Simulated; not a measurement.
The system is TiSi2.

```xyz
6
Lattice="0.0000 4.1175 4.2629 2.3895 0.0000 4.2629 2.3895 4.1175 0.0000" Properties=species:S:1:pos:R:3 pbc="T T T"
Ti    3.5843    6.1763    6.3943
Ti    2.3895    4.1175    4.2629
Si    1.1948    3.3975    2.1314
Si    1.1948    0.7200    2.1314
Si    2.3895    1.3387    4.2629
Si    2.3895    6.8963    4.2629
```

The cell is a database's computed one.

Base run:

- Program: an electronic-structure code
- Functional: LDA
- Potentials or basis: all-electron LAPW, scalar-relativistic
- Cutoff: 218 eV (chosen from the basis error)
- Basis error allowed: 0.002 eV/atom
- k mesh: 7 × 7 × 7
- Occupations: fermi-dirac, width 0.05 eV
- Spin: no spin polarisation

Its results: pressure -5.1 GPa; largest force 0.064 eV/Å.

Problem. The run is repeated on the same cell with these changes: functional from LDA to r2SCAN. What comes out?

Solution. Pressure -0.2 GPa; largest force 0.016 eV/Å.

Wall-clock times with 6 atoms in the input: LDA band structure, 19 s; r2SCAN band structure, 22 s. They ran on 4 threads of Arm Neoverse V1. This isn't a like-for-like benchmark. The hosts were shared with other jobs. The program was a development build.
